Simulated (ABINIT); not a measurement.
TiPd:

```xyz
2
Lattice="3.1800 0.0000 0.0000 0.0000 3.1800 0.0000 0.0000 0.0000 3.1800" Properties=species:S:1:pos:R:3 pbc="T T T"
Pd    0.0000    0.0000    0.0000
Ti    1.5900    1.5900    1.5900
```

Base run:

```yaml
Program: ABINIT 10.8.3 (patched build)
Functional: PBE
Potentials_or_basis: JTH PAW PBE v2.0
Cutoff: 599 eV
k_mesh: 6 × 6 × 6
Occupations: fermi-dirac, width 0.05 eV
Spin: no spin polarisation
```

Its results: band gap on the k mesh none (metal or under the smearing width); pressure -0.7 GPa.

After a change of settings the same cell gave: band gap on the k mesh none (metal or under the smearing width); pressure 0.5 GPa. Which change was it?
A. k mesh from 6 × 6 × 6 to 5 × 5 × 5
B. functional from PBE to revPBE; k mesh from 6 × 6 × 6 to 8 × 8 × 8
C. functional from PBE to rPW86PBE; k mesh from 6 × 6 × 6 to 8 × 8 × 8

A.

Caveats: some runs use coarse meshes.

Timing: 4 timed runs behind this (inputs of 2 atoms) took 23 s to 1.8 min of wall time each, on one thread of Arm Neoverse V1. The hosts were shared, so the times are rough.
